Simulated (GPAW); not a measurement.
Runs of GPAW 26.7.0 on HfN. It takes space group Fm-3m (No. 225, cubic). The conventional cell has a = 4.512 Å, b = 4.512 Å, c = 4.512 Å, α = 90.00°, β = 90.00°, γ = 90.00°. Hf (site symmetry m-3m) is surrounded by 6 N at 2.26 Å. N (site symmetry m-3m) has 6 Hf at 2.26 Å as nearest neighbours. 

```tsv
task	level	potentials or basis	cell	k mesh	cutoff (eV)	maxiter	convergence	exx fraction	mesh quality	gap on the mesh (eV)	pressure (GPa)
single point	PBEsol	PAW data sets generated in the run's folder for this functional, pw	as given	10 × 10 × 10	800	150	-	-	not flagged	none	(a)
single point	PBEsol	PAW data sets generated in the run's folder for this functional, pw	atoms moved at random, drawn with an rms of 0.05 Å	10 × 10 × 10	800	150	-	-	not flagged	none	0.3
single point	r2SCAN	GPAW PAW data sets (gpaw-data 1.2.1), pw	as given	8 × 8 × 8	650	120	default	-	not flagged	none	0.5
hybrid scf	r2SCANh	GPAW PAW data sets (gpaw-data 1.2.1), pw	as given	4 × 4 × 4	650	40	-	0.1	coarse	none	-
```

Alike in all rows: no spin polarisation; smearing fermi-dirac 0.05 eV.

Question: Fill in the values left out.

Answer: (a) -1.6.

Caveats: some runs use coarse meshes; the PAW data sets were made with another functional, which shifts forces and pressure a little (some runs); the cutoff is short for stress and forces, so pressures can be off by a GPa or more (some runs); exact exchange converges slowly with the k mesh, and this mesh is small (some runs); the scaled meta-GGA exchange is a class typed in the script (some runs).

A k mesh can miss the band edges, and the runs leave out spin-orbit coupling on Hf.

A gap of «none» marks a metal or a gap under the smearing width.

Runs at the PBE level aren't shown here.

Time and hardware: 4 timed runs behind this (inputs of 2 atoms) took 20 s to 18 min of wall time each, on one thread of Arm Neoverse V2. Of these: r2SCAN single point, 20 s; PBEsol single point (2 runs), 23 s to 3.2 min each. Each time covers all that its run computed. The hosts were shared, so the times are rough.
